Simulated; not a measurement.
B2Ru:

```
CELL_PARAMETERS angstrom
2.86500 0.00000 0.00000
0.00000 4.64500 0.00000
0.00000 0.00000 4.04500
ATOMIC_POSITIONS crystal
Ru 0.50000 0.50000 0.15080
Ru 0.00000 0.00000 0.84920
B 0.50000 0.69100 0.63900
B 0.50000 0.30900 0.63900
B 0.00000 0.19100 0.36100
B 0.00000 0.80900 0.36100
```

Program: an electronic-structure code. Alike in all runs: task band structure; potentials or basis built-in PAW; cell as given; k mesh 9 × 6 × 7; smearing fermi-dirac 0.05 eV.

Question: Order these runs on this cell by their pressure, lowest first.
A. level LDA; spin off; cutoff (eV) 420
B. level r2SCAN; spin off; cutoff (eV) 500
C. level PBEsol; spin SOC, no magnetisation; cutoff (eV) 420

Answer: A (-10.5 GPa), C (-4.7 GPa), B (-1.0 GPa).

Caveats: the PAW data sets come from PBE, with cores solved anew for the run's functional, which leaves a small shift of forces and pressure.

Not every run made on this cell is shown here.

Cost: 3 timed runs behind this (inputs of 6 atoms) took 9.1 to 79 s of wall time each, on 2 threads of Arm Neoverse V2. The hosts were shared with other jobs. The program was a development build.
